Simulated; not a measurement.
**Gap bowing between AlAs and GaAs**

Plane-wave DFT, PBE, scalar-relativistic PAW potentials, cutoff 420 eV, no spin-orbit coupling; no spin polarisation. Ga takes a share x of the Al sites in ordered cells of 8 atoms, both ends in space group F-43m; cell and atoms relaxed, the order of lowest energy found at each x, Kohn–Sham gaps over the whole zone.

| x | space group | V (Å³/atom) | gap (eV) |
| --- | --- | --- | --- |
| 0.000 | F-43m | 23.491 | 1.504 |
| 0.250 | P-43m | ? | ? |
| 0.500 | P-4m2 | 23.607 | 0.862 |
| 0.750 | P-43m | 23.654 | 0.542 |
| 1.000 | F-43m | 23.686 | 0.167 |

Fit the bowing parameter and predict the missing row.

With E_g(x) = (1 − x)E_A + xE_B − b x(1 − x), the given alloys yield b = -0.11 eV at x = 0.500, -0.22 eV at x = 0.750; least squares gives b = -0.15 eV. At x = 0.250 the line stands at 1.170 eV and the fit at 1.198 eV; the run gave 1.033 eV. The miss is 165 meV: this row alone gives b = 0.73 eV, so one b doesn't serve. Each small cell has its own order, and the band or valley that sets the gap can change along the series. Gaps above the line (negative b) as a rule mean that the lowest valley changes along the series, and each valley then needs a fit of its own. A linear mix of volumes gives 23.540 Å³/atom against 23.552 (+0.1 %).

Cost: about 6 core-minutes for the runs cited, on Intel Xeon Platinum 8259CL (Skylake/Cascade Lake) (shared hosts).